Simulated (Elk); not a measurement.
# Cu in Elk: further runs, part 2 of 2

Elk 11.2.3 (patched build). Earlier steps stand in the parts before.

### 3 Single point, PBE (the (0 0 1) slab of Cu, cut from the database cell, not relaxed)

File elk.in:

```
tasks
  0
  33
  43
  53

xctype
  20

rgkmax
  8.0

gmaxvr
  14.0

lmaxapw
  9

lmaxo
  8

nrmtscf
  1.5

nempty
  8

epspot
  1e-06

epsengy
  1e-05

maxscl
  120

stype
  3

swidth
  0.001837466

tforce
  .true.

plot3d
  0 0 0
  1 0 0
  0 1 0
  0 0 1
  13 13 117

tshift
  .false.

sppath
  './'

avec
  4.78245089646 0.00000000000 0.00000000000
  -2.39122544819 4.14172396877 0.00000000000
  0.00000000000 0.00000000000 43.95845966289

atoms
  1
  'Cu.in'
  5
  0.0000000000 0.0000000000 0.3224168008   0.000 0.000 0.000
  0.3333333300 0.6666666600 0.4112084004   0.000 0.000 0.000
  0.0000000000 0.0000000000 0.5000000000   0.000 0.000 0.000
  0.6666666700 0.3333333400 0.5887915996   0.000 0.000 0.000
  0.0000000000 0.0000000000 0.6775831992   0.000 0.000 0.000

ngridk
  8 8 1
```

File Cu.in:

```
 'Cu'                                       : spsymb
 'copper'                                   : spname
  -29.0000                                  : spzn
   115837.2717                              : spmass
  0.371391E-06    2.2400    42.9740    500    : rminsp, rmt, rmaxsp, nrmt
  10                                        : nstsp
   1   0   1   2.00000  T                   : nsp, lsp, ksp, occsp, spcore
   2   0   1   2.00000  T
   2   1   1   2.00000  T
   2   1   2   4.00000  T
   3   0   1   2.00000  T
   3   1   1   2.00000  F
   3   1   2   4.00000  F
   3   2   2   4.00000  F
   3   2   3   6.00000  F
   4   0   1   1.00000  F
   1                                        : apword
    0.1500   0  F                           : apwe0, apwdm, apwve
   0                                        : nlx
   5                                        : nlorb
   0   2                                    : lorbl, lorbord
    0.1500   0  F                           : lorbe0, lorbdm, lorbve
    0.1500   1  F
   1   2                                    : lorbl, lorbord
    0.1500   0  F                           : lorbe0, lorbdm, lorbve
    0.1500   1  F
   2   2                                    : lorbl, lorbord
    0.1500   0  F                           : lorbe0, lorbdm, lorbve
    0.1500   1  F
   1   2                                    : lorbl, lorbord
    0.1500   0  F                           : lorbe0, lorbdm, lorbve
   -2.6152   0  T
   2   2                                    : lorbl, lorbord
    0.1500   0  F                           : lorbe0, lorbdm, lorbve
   -0.1918   0  T
```

Potentials or basis: APW+lo.

Command:

```bash
$ OMP_NUM_THREADS=8 elk
```

INFO.OUT:

```text
┌─────────────────────────┐
│ Elk code version 11.2.3 │
└─────────────────────────┘

All units are atomic (Hartree, Bohr, etc.)

┌─────────────────────────────────────────────────┐
│ Ground-state run starting from atomic densities │
└─────────────────────────────────────────────────┘

Lattice vectors :
   4.782450896       0.000000000       0.000000000
  -2.391225448       4.141723969       0.000000000
   0.000000000       0.000000000       43.95845966

Reciprocal lattice vectors :
   1.313800276      0.7585229429      -0.000000000
   0.000000000       1.517045886       0.000000000
   0.000000000      -0.000000000      0.1429346104

Unit cell volume      :    870.7112123
Brillouin zone volume :   0.2848823007

Muffin-tin inner radius fraction :   0.1000000000E-01

Nuclei treated as point charges

[... 268 lines left out ...]
   atom 5                    :    27.87354826     (  0.3833100009E-03)
 total in muffin-tins        :    139.6314904
 total calculated charge     :    144.9971880
 total charge                :    145.0000000
 error                       :   0.2811954212E-02

┌──────────────────────────────┐
│ Self-consistent loop stopped │
└──────────────────────────────┘

Warning : core states of species 1 leak from the muffin-tin :   0.3853584227E-03

Wrote STATE.OUT

Warning : forces can be off the total's slope at a low rgkmax or by a GGA

Forces :
 species :    1 (Cu)
  atom :    1
   Hellmann-Feynman          :    -0.00000000    0.00000000    0.24494759
   IBS                       :     0.00000000   -0.00000000   -0.24961984
   total force               :    -0.00000000    0.00000000   -0.00467224
   total magnitude           :     0.00467224
  atom :    2
   Hellmann-Feynman          :    -0.00000000    0.00000000    0.07461973
   IBS                       :     0.00000000   -0.00000000   -0.07365343
   total force               :     0.00000000    0.00000000    0.00096631
   total magnitude           :     0.00096631
  atom :    3
   Hellmann-Feynman          :     0.00000000    0.00000000    0.00000000
   IBS                       :    -0.00000000   -0.00000000   -0.00000000
   total force               :    -0.00000000   -0.00000000    0.00000000
   total magnitude           :     0.00000000
  atom :    4
   Hellmann-Feynman          :     0.00000000    0.00000000   -0.07461973
   IBS                       :    -0.00000000   -0.00000000    0.07365343
   total force               :    -0.00000000   -0.00000000   -0.00096631
   total magnitude           :     0.00096631
  atom :    5
   Hellmann-Feynman          :     0.00000000   -0.00000000   -0.24494759
   IBS                       :     0.00000000    0.00000000    0.24961984
   total force               :     0.00000000    0.00000000    0.00467224
   total magnitude           :     0.00467224
```

stdout:

```text
┌─────────────────────────────────┐
│ Elk code version 11.2.3 started │
└─────────────────────────────────┘

Info(readinput): the functional depends on the density's gradient
 twice the muffin-tin radial points are taken where nrmtscf is not given

┌──────────────────┐
│ Current task : 0 │
└──────────────────┘

┌───────────────────┐
│ Current task : 33 │
└───────────────────┘

Info(rhoplot): 3D density plot written to RHO3D.OUT

┌───────────────────┐
│ Current task : 43 │
└───────────────────┘

Info(potplot):
 3D Coulomb potential plot written to VCL3D.OUT
 3D exchange-correlation potential plot written to VXC3D.OUT

┌───────────────────┐
│ Current task : 53 │
└───────────────────┘

Info(elfplot): 3D ELF plot written to ELF3D.OUT

┌──────────────────┐
│ Elk code stopped │
└──────────────────┘
```

EQATOMS.OUT:

```text
Species :    1 (Cu)
 atom    1 is equivalent to atom(s)
   1   5
 atom    2 is equivalent to atom(s)
   2   4
 atom    3 is equivalent to atom(s)
   3
 atom    4 is equivalent to atom(s)
   2   4
 atom    5 is equivalent to atom(s)
   1   5
```

Run time: 39 s. Hardware: 8 threads of Arm Neoverse V2, shared host; peak memory 0.56 GiB.

Results:

* Free energy: -225177.4029 eV
* Largest force: 0.240 eV/Å
* Band gap on the k mesh: none (metal or under the smearing width)
* Work function: 4.95 eV
* Density of states at the Fermi level: 0.95 states/eV per cell

Forces on the atoms (eV/Å):
```
Cu   0.000  0.000 -0.240
Cu   0.000  0.000  0.050
Cu   0.000  0.000  0.000
Cu   0.000  0.000 -0.050
Cu   0.000  0.000  0.240
```

Caveat: levels beside a vacuum are less certain in this program; with lmaxo under 10 this program's forces and energies of distorted or low-symmetry cells aren't converged; forces at this basis size can be off by some per cent; some core charge leaks from the spheres.
